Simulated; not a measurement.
**Gd as a substitutional atom in several crystals**

Calculated with a plane-wave PAW code (scalar-relativistic, PAW set soft_2), not measured. Atoms are relaxed in small periodic supercells at the host's cell. Formation energies are those of the neutral defect, with atoms from and to the elements' standard states and no corrections; they are left out where an element with a U changes, an open 4f shell is known to end too high at times, atoms moved far or the cell holds a carrier in a band. Distances are those to the atoms of the nearest element, out to 1.25 times the shortest (mean and range); atoms of other elements can lie among them. They are left out where the atom moved off its site or the cell is too small to hold the shell. Moments under 0.05 μB aren't shown.

```
                       host  gap of the host (eV)              method  host atoms  formation energy (eV)  moment on the added atom (μB)              nearest element, host → defect (Å)    notes
       YF3 (group 62), on Y                   7.9  PBEsol+U (Gd 6 eV)          32                      –                           6.86  9 F: 2.31 (2.28 to 2.50) → 2.34 (2.31 to 2.50)        e
   KMgF3 (group 221), on Mg                   7.0     PBE+U (Gd 3 eV)          20                      –                           6.17                                6 F: 2.03 → 2.19    b d f
   Al2O3 (group 167), on Al                   6.0              PBEsol          40                   1.73                           6.65  6 O: 1.92 (1.86 to 1.97) → 2.21 (2.07 to 2.35)      a b
   Al2O3 (group 167), on Al                   6.0  PBEsol+U (Gd 6 eV)          20                      –                           6.77  6 O: 1.92 (1.86 to 1.97) → 2.25 (2.14 to 2.36)        e
   Al2O3 (group 167), on Al                   5.9                 PBE          40                   1.75                           6.67  6 O: 1.93 (1.87 to 1.99) → 2.22 (2.08 to 2.36)      a b
    SiO2 (group 122), on Si                   5.8              PBEsol          24                      –                           6.64                                4 O: 1.62 → 2.12  a b c f
    SiO2 (group 122), on Si                   5.7                 PBE          24                      –                              ?                                               ?  a b c f
Cs2NaYCl6 (group 225), on Y                   5.1     PBE+U (Gd 3 eV)          20                      –                           6.93                               6 Cl: 2.64 → 2.67        b
```

Notes: a, Gd without a U keeps its half-filled shell, but its 4f levels lie too near the Fermi level; b, atoms kept the symmetry of the start, so a distorted state could lie lower; c, atoms moved by 0.8 Å or more, so the name tells the start and not the end, and no energy is given; d, bands were filled unevenly over the k points at some point of the run; e, one start alone; f, the neutral cell holds a carrier in a band of the host.

Task: Fill in the withheld row.

Result: moment on the added atom (μB): 6.67; nearest element, host → defect (Å): 4 O: 1.63 → 2.14.

Caveats: open f or d shells may hold a state above the lowest; small cells.

Cost: 43 of the runs behind this took 0.94 s to 3.8 min of wall time each (median 7.9 s), on 8 threads of various Arm Neoverse processors. For example: PBEsol single point (4 runs, 20 to 40 atoms), 0.94 to 2.8 s each; PBE cell relaxation (4 runs, 5 to 10 atoms), 3.4 to 7.1 s each; PBE+U relaxation (3 runs, 20 atoms), 8.3 to 22 s each; PBE relaxation (3 runs, 24 to 40 atoms), 12 to 47 s each; PBEsol relaxation (3 runs, 24 to 40 atoms), 16 to 37 s each; PBEsol+U relaxation (4 runs, 20 to 32 atoms), 53 s to 3.8 min each. Launch command of the longest: `dft run input.yaml --threads 8 --pin off --max-ram 14336MiB --backend cpu --events-out ev --progress --plain --runs-dir out`. The times give a sense of scale, and aren't a controlled comparison. The machines were shared, so the times are rough. The program was a development build.
